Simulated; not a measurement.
# CsH (Pm-3m): notebook

One crystal, CsH, is run at these levels: BLYP, r2SCAN+D3(BJ); tasks: optical spectrum, projected density of states.

All numbers are computed with an electronic-structure code; they aren't measurements. Logs are shortened: lines on timing, memory, paths and dates and some standing lists are left out, and cuts for length are marked.

### 1 The crystal as given

The structure is cubic, space group Pm-3m (No. 221). The conventional cell has a = 3.818 Å, b = 3.818 Å, c = 3.818 Å, α = 90.00°, β = 90.00°, γ = 90.00°. Around Cs (site symmetry m-3m) lie 8 H at 3.31 Å. H (site symmetry m-3m) is surrounded by 8 Cs at 3.31 Å.

The cell comes from a database or a generator and needn't be the stable form of this composition.

### 2 Optical spectrum, BLYP

Contents of run.py:

```python
import json

import numpy as np

import dft as az

calculation = (
    az.Crystal.from_extxyz("CsH.xyz")
    .calculation()
    .kpoints(7, 7, 7)
    .functional("blyp")
    .pseudopotentials(kind="paw", source="dft")
    .scf(extra_bands=12)
    .occupations(method="methfessel_paxton", width=0.05)
    .optics(energy_range=(0.0, 14.0), broadening_width=0.05, nscf_kmesh=(10, 10, 10))
    .band_table(publish=True)
)
outcome = calculation.run(threads=2, events_out="events.jsonl")

report = outcome.report
for line in open("events.jsonl"):
    event = json.loads(line)
    if event["event"] == "scf_iter":
        d = event["data"]
        print(f"SCF {d['iter']:3d}  HF = {d['harris_foulkes_ev']:.6f} eV  dr2 = {d['dr2_ev']:.2e} eV")
    elif event["event"] in ("relax_step", "md_step"):
        d = event["data"]
        print(f"{event['event']} {d['step']:3d}  E = {d['lagrangian_ev']:.6f} eV")
np.set_printoptions(precision=5, suppress=True, linewidth=110)
print("converged:", report["converged"], "after", report["n_iterations"], "iterations")
print(f"free energy {report['free_energy_ev']:.6f} eV, Fermi level {report['fermi_energy_ev']:.4f} eV")
for key in ("band_edges_ev", "magnetization_mub", "site_moments_mub", "site_moments_nc_mub", "forces_ev_ang",
                "stress_gpa"):
    if report.get(key) is not None:
        print(key, np.array(report[key]), sep="\n")
```

Contents of CsH.xyz:

```xyz
2
Lattice="3.8184085400 0.0000000000 0.0000000000 0.0000000000 3.8184085400 0.0000000000 0.0000000000 0.0000000000 3.8184085400" Properties=species:S:1:pos:R:3 pbc="T T T"
Cs     0.0000000000      0.0000000000      0.0000000000
H      1.9092042700      1.9092042700      1.9092042700
```

Potentials or basis: built-in PAW earlier set.

Run with:

```
python run.py
```

The log of the run:

```text
DeckWarning: basis.ecutwfc = 800 eV, auto-derived from the records' recommended cutoffs: set by H (normal level)
PlacementWarning: RAYON_NUM_THREADS=2 ignored (pool sized by the plan → 2); use plan(threads=…)
SCF   1  HF = -5731.375373 eV  dr2 = 1.73e+00 eV
SCF   2  HF = -5730.732981 eV  dr2 = 2.31e-02 eV
SCF   3  HF = -5730.740089 eV  dr2 = 4.27e-03 eV
SCF   4  HF = -5730.742848 eV  dr2 = 2.95e-04 eV
SCF   5  HF = -5730.742705 eV  dr2 = 5.11e-05 eV
SCF   6  HF = -5730.742722 eV  dr2 = 1.77e-07 eV
SCF   7  HF = -5730.742723 eV  dr2 = 3.01e-08 eV
SCF   8  HF = -5730.742723 eV  dr2 = 3.32e-10 eV
SCF   9  HF = -5730.742723 eV  dr2 = 1.50e-11 eV
SCF  10  HF = -5730.742723 eV  dr2 = 9.55e-14 eV
converged: True after 10 iterations
free energy -5730.742723 eV, Fermi level 6.0462 eV
band_edges_ev
[4.42508 7.66714]
magnetization_mub
0.0
```

engine_input.yaml:

```text
crystal:
  lattice:
    - [3.81840854, 0.0, 0.0]
    - [0.0, 3.81840854, 0.0]
    - [0.0, 0.0, 3.81840854]
  atoms:
    - { symbol: Cs, position: [0.0, 0.0, 0.0] }
    - { symbol: H, position: [0.5, 0.5, 0.5] }
kpoints:
  mp_grid:
    grid: [7, 7, 7]
hamiltonian:
  xc: blyp
  pseudopotentials:
    kind: paw
    source: dft
scf:
  n_extra_bands: 12
  occupations:
    method: methfessel_paxton
    width: 0.05
output:
  optics:
    e_range: [0.0, 14.0]
    sigma: 0.05
    nscf_kmesh:
      grid: [10, 10, 10]
  eigenvalues: true
```

It took 6.7 s on 2 threads of AMD EPYC 9B45 (Zen 5), shared host; peak memory 0.78 GiB.

Results:

* Free energy: -5730.7427 eV
* Band gap on the k mesh: 3.24 eV, indirect (least direct gap 3.32 eV)

Levels at points of the mesh, in eV from the valence-band top:
| k point | band 2 | band 3 | band 4 | band 5 | band 6 | band 7 | band 8 | band 9 |
| --- | --- | --- | --- | --- | --- | --- | --- | --- |
| (0.00, 0.00, 0.00) | -7.64 | -7.64 | -7.64 | -1.60 | 3.71 | 3.71 | 7.42 | 9.69 |

Dielectric function (mean over the directions given):
```tsv
energy (eV)	real part	imaginary part
0.30	3.56	0.00
0.60	3.58	0.00
1.00	3.64	0.00
1.30	3.70	0.00
1.70	3.83	0.00
2.00	3.96	0.00
2.40	4.23	0.00
2.70	4.59	0.00
3.10	5.78	0.80
3.40	5.40	1.76
3.80	5.02	2.41
4.10	4.83	2.88
4.50	4.42	4.34
4.80	3.03	4.30
5.20	0.96	3.34
5.50	0.63	2.40
5.90	1.86	1.64
6.20	2.49	2.14
6.60	1.93	2.85
6.90	0.55	2.46
7.30	0.98	1.80
7.60	0.84	2.17
8.00	0.20	1.11
8.30	1.08	0.44
8.70	1.46	0.59
9.00	1.53	0.54
9.40	1.78	0.43
9.70	1.94	0.32
10.10	2.47	0.19
10.40	2.92	0.20
10.80	3.73	0.62
11.10	4.44	0.99
11.50	5.42	4.43
11.80	3.06	4.39
12.20	1.36	4.38
12.50	0.55	3.72
12.90	0.15	3.62
13.20	0.21	2.65
13.60	0.65	2.33
14.00	0.64	2.32
```

Caveat: odd divisions of the mesh miss points on the zone boundary, where band edges often lie, so the gap on the mesh can be too wide; spectra need much finer meshes, so this one isn't converged; independent-particle spectra lack excitons; spin-orbit coupling is left out, which moves the levels of the heavy elements.

### 3 Optical spectrum, BLYP

Contents of input.yaml:

```yaml
crystal:
  lattice:
    - [3.81840854, 0.0, 0.0]
    - [0.0, 3.81840854, 0.0]
    - [0.0, 0.0, 3.81840854]
  atoms:
    - { symbol: Cs, position: [0.0, 0.0, 0.0] }
    - { symbol: H, position: [0.5, 0.5, 0.5] }
hamiltonian:
  xc: blyp
  pseudopotentials: { kind: paw, source: dft }
kpoints:
  mp_grid: { grid: [7, 7, 7] }
scf:
  occupations: { method: methfessel_paxton, width: 0.05 }
  n_extra_bands: 12
output:
  eigenvalues: true
  optics: { e_range: [0, 14], sigma: 0.05, nscf_kmesh: { grid: [10, 10, 10] } }
```

Potentials or basis: built-in PAW earlier set.

Run with:

```
dft run input.yaml --threads 2 --pin off --max-ram 5120MiB --backend cpu --events-out ev --progress --plain --runs-dir out
```

The log of the run:

```text
Warning: RAYON_NUM_THREADS=2 ignored (pool sized by the plan → 2); use --threads N
scf.n_extra_bands = 12 over 5 filled bands (N_el = 10.0): the run solves 17 bands
Engine: dft, x86_64-unknown-linux-gnu
Pseudopotentials: kind: paw
Pseudopotential: Cs, paw, valence charge 9, recommended cutoff 520 eV (normal), Cs.paw
Pseudopotential: H, paw, valence charge 1, recommended cutoff 800 eV (normal), H.paw
Functional definition: BLYP
  parameter beta = 0.0042
  parameter a = 0.04918
  parameter b = 0.132
  parameter c = 0.2533
  parameter d = 0.349
  exchange = b88_x(beta = beta)
  correlation = lyp_c(a = a, b = b, c = c, d = d)
Crystal: 2 atoms, lattice volume = 55.673 Å³
Basis set: ecut = 800 eV, 2897 PW (Γ), exchange–correlation on 72×72×72 points (8 copies of the dense FFT grid, shifted against one another)
Bands: 17, of which v1, the nominal top of the filled ones, is band 5 counted from 1 (4 counted from 0)
Symmetry: 48 space group operations
Space group: Pm-3m (ITA 221), of the structure as read, at distance tolerance 3.8e-5 Å
k-points: 20 of 343
Non-local potential: Cs, projectors of the file, l = 0: 3, l = 1: 2, l = 2: 2, l = 3: 3
Non-local potential: H, projectors of the file, l = 0: 2, l = 1: 1, l = 2: 1
PAW form: soft (Blöchl's): semilocal exchange-correlation on the pseudo side does not see the compensation charge
PAW frozen core: Cs, regenerated for the run's functional, and the local potential with it (the file was generated under x = pbe(κ = 0.804, μ = 0.2195149727645171), c = pbe(β = 0.06672455060314922))
PAW one-centre angular grid: Cs, 194 points (default); XC on 64 Gauss nodes
PAW one-centre angular grid: H, 110 points (default); XC on 64 Gauss nodes
Initial density: superposition of atomic densities (chi_scale 0.1, normalization cell, long waves kept (reshape's long-wave potential 0.00 eV rms))
Initial wavefunctions: pseudopotential atomic-orbital guess
Functional: x = b88, c = lyp
SCF iter   1: F=—  HF=-5731.375373 eV  |F-HF|=—  |Δ(HF+E_count)|=         —  Δρ=4.50e-2  dr2=1.73e0  ethr=3.10e-3  ⟨swp⟩=12.2  Hψ=4287  notcnv=0  defer=22
preconditioner: auto → none  [insulator: Δε(μ)=4.787 eV  Ē_g=15.952 eV  σ=0.050 eV  W_gap=1.00  n_scr=6 (ndim 8)  ℏωp=14.1 eV  f_vac=0.000  D(μ)=0.00/eV (n_scr^D=0)  ε∞_Penn≈1.8]
SCF iter   2: F=—  HF=-5730.732981 eV  |F-HF|=—  |Δ(HF+E_count)|=   6.42e-1  S|Δr|=    0.00e0  Δρ=5.41e-3  dr2=2.31e-2  ethr=3.10e-3  ⟨swp⟩=4.6  Hψ=918  notcnv=0  defer=121
SCF iter   3: F=—  HF=-5730.740089 eV  |F-HF|=—  |Δ(HF+E_count)|=   7.11e-3  S|Δr|=    0.00e0  Δρ=3.22e-3  dr2=4.27e-3  ethr=2.31e-4  ⟨swp⟩=4.5  Hψ=911  notcnv=0  defer=121
SCF iter   4: F=—  HF=-5730.742848 eV  |F-HF|=—  |Δ(HF+E_count)|=   2.76e-3  S|Δr|=    0.00e0  Δρ=6.71e-4  dr2=2.95e-4  ethr=4.27e-5  ⟨swp⟩=3.9  Hψ=574  notcnv=0  defer=121
SCF iter   5: F=—  HF=-5730.742705 eV  |F-HF|=—  |Δ(HF+E_count)|=   1.43e-4  S|Δr|=    0.00e0  Δρ=2.90e-4  dr2=5.11e-5  ethr=2.95e-6  ⟨swp⟩=3.0  Hψ=441  notcnv=0  defer=121
SCF iter   6: F=—  HF=-5730.742722 eV  |F-HF|=—  |Δ(HF+E_count)|=   1.78e-5  S|Δr|=    0.00e0  Δρ=2.25e-5  dr2=1.77e-7  ethr=5.11e-7  ⟨swp⟩=3.2  Hψ=449  notcnv=0  defer=121
SCF iter   7: F=—  HF=-5730.742723 eV  |F-HF|=—  |Δ(HF+E_count)|=   8.23e-7  S|Δr|=    0.00e0  Δρ=7.40e-6  dr2=3.01e-8  ethr=1.77e-9  ⟨swp⟩=4.2  Hψ=484  notcnv=0  defer=121
SCF iter   8: F=—  HF=-5730.742723 eV  |F-HF|=—  |Δ(HF+E_count)|=   1.28e-8  S|Δr|=    0.00e0  Δρ=7.66e-7  dr2=3.32e-10  ethr=3.01e-10  ⟨swp⟩=2.8  Hψ=382  notcnv=0  defer=121
SCF iter   9: F=—  HF=-5730.742723 eV  |F-HF|=—  |Δ(HF+E_count)|=  2.82e-10  S|Δr|=    0.00e0  Δρ=1.71e-7  dr2=1.50e-11  ethr=3.32e-12  ⟨swp⟩=3.6  Hψ=498  notcnv=0  defer=121
SCF iter  10: F=-5730.742723 eV  HF=-5730.742723 eV  |F-HF|=9.09e-13  |Δ(HF+E_count)|=  6.37e-12  S|Δr|=    0.00e0  Δρ=1.36e-8  dr2=9.55e-14  ethr=1.00e-12  ⟨swp⟩=17.2  Hψ=3884  notcnv=0
SCF 1 converged in 10 iterations: F = -5730.742723 eV  dr2 = 9.55e-14
NSCF: frozen V_eff on 56 k-points
Optics k sum: 0 of 56 k-points
Optics k sum: 3 of 56 k-points
Optics k sum: 6 of 56 k-points
Optics k sum: 9 of 56 k-points
Optics k sum: 12 of 56 k-points
Optics k sum: 14 of 56 k-points
[... 34 lines left out ...]
Optics k sum: 54 of 56 k-points
Optics k sum: 56 of 56 k-points
SCF converged after 10 iterations
Stability not checked: this state was not tested for a lower state beside it, because cold or Methfessel-Paxton smearing, or corrected tetrahedra, fill the levels in a way that the test cannot read (fill_not_monotonic; see scf.lower_state_search)
Free energy (F): -5730.742723 eV
Harris-Foulkes:  -5730.742723 eV  (|F-HF|=9.09e-13)
Internal energy: -5730.742723 eV  (E = F + TS)
E sigma→0 (E₀):  -5730.742723 eV
Fermi energy:    6.046219 eV
Step filling:    the computed levels leave a gap of 3.2421 eV = 64.8 smearing widths at the electron count; against every level under it full and every level over it empty, smearing changes F+E_penalty+E_count by +0.00e0 meV and its σ→0 estimate by +0.00e0 meV
--- Per-component energies (eV) ---
  E_band       = -48.705396
  E_kinetic    = 146.806798
  E_local      = -194.030734  (includes V_loc(G=0)·N_el)
  E_nonlocal   = -1.353891
  E_hartree    = 78.169745
  E_xc         = -125.030396
  E_vxc        = -115.475433  (∫ρ·V_xc dr)
  E_paw        = -5169.480755  (= ΣΔE_a)
  E_vpaw       = -40.991600  (= ΣTr[D̂ρ^β])
  E_aug_tail   = -0.000030  (compensation charges beyond the density's cutoff)
  E_ewald      = -465.908117
  E_core_change = 0.084657  (= ΣΔE_core)
  E_smearing   = -0.000000  (= −TS)
  E_closure    = 0.000000  (closes the sum)
  Σ components = -5730.742723   (vs F -5730.742723, Δ=0.00e0)
--- Band table (eV; the first three rows and the last of 20) ---
  k-point 0: bands = ["-17.1778", "-3.2137", "-3.2137", "-3.2137", "2.8204", "8.1369", "8.1369", "11.8418", "14.1156", "14.1156", "14.1156", "14.7003", "14.7003", "14.7003", "16.8773", "16.8773", "16.8773"]
  k-point 1: bands = ["-17.1497", "-3.5456", "-3.1858", "-3.1858", "3.1111", "8.2480", "8.5192", "11.3640", "12.8297", "12.8297", "14.1867", "15.1883", "15.7050", "15.7050", "16.0964", "17.4285", "17.4285"]
  k-point 2: bands = ["-17.0854", "-4.1898", "-3.1221", "-3.1221", "3.7474", "8.4452", "8.5312", "11.6074", "11.6074", "11.9724", "14.3616", "14.8126", "15.8776", "16.3165", "16.3165", "18.4773", "18.6181"]
  k-point 19: bands = ["-16.7597", "-4.1593", "-4.1464", "-4.1464", "4.4251", "7.8131", "7.8131", "8.2751", "14.5556", "14.5556", "15.1316", "17.6901", "17.7514", "17.7514", "18.7837", "18.8139", "18.8139"]
```

It took 6.5 s on 2 threads of AMD EPYC 9B45 (Zen 5), shared host; peak memory 0.73 GiB.

Results:

```
Free energy            : -5730.7427 eV
Band gap on the k mesh : 3.24 eV, indirect (least direct gap 3.32 eV)
```

Levels at points of the mesh, in eV from the valence-band top:
```
           k point  band 3  band 4  band 5  band 6  band 7  band 8
(0.00, 0.00, 0.00)   -7.64   -7.64   -1.60    3.71    3.71    7.42
```

Dielectric function (mean over the directions given):
```
energy (eV)  real part  imaginary part
       0.30       3.56            0.00
       0.60       3.58            0.00
       1.00       3.64            0.00
       1.30       3.70            0.00
       1.70       3.83            0.00
       2.00       3.96            0.00
       2.40       4.23            0.00
       2.70       4.59            0.00
       3.10       5.78            0.80
       3.40       5.40            1.76
       3.80       5.02            2.41
       4.10       4.83            2.88
       4.50       4.42            4.34
       4.80       3.03            4.30
       5.20       0.96            3.34
       5.50       0.63            2.40
       5.90       1.86            1.64
       6.20       2.49            2.14
       6.60       1.93            2.85
       6.90       0.55            2.46
       7.30       0.98            1.80
       7.60       0.84            2.17
       8.00       0.20            1.11
       8.30       1.08            0.44
       8.70       1.46            0.59
       9.00       1.53            0.54
       9.40       1.78            0.43
       9.70       1.94            0.32
      10.10       2.47            0.19
      10.40       2.92            0.20
      10.80       3.73            0.62
      11.10       4.44            0.99
      11.50       5.42            4.43
      11.80       3.06            4.39
      12.20       1.36            4.38
      12.50       0.55            3.72
      12.90       0.15            3.62
      13.20       0.21            2.65
      13.60       0.65            2.33
      14.00       0.64            2.32
```

Caveat: odd divisions of the mesh miss points on the zone boundary, where band edges often lie, so the gap on the mesh can be too wide; spectra need much finer meshes, so this one isn't converged; independent-particle spectra lack excitons; spin-orbit coupling is left out, which moves the levels of the heavy elements. A k mesh can miss the band edges.

(Part 1 of 2 ends here.)
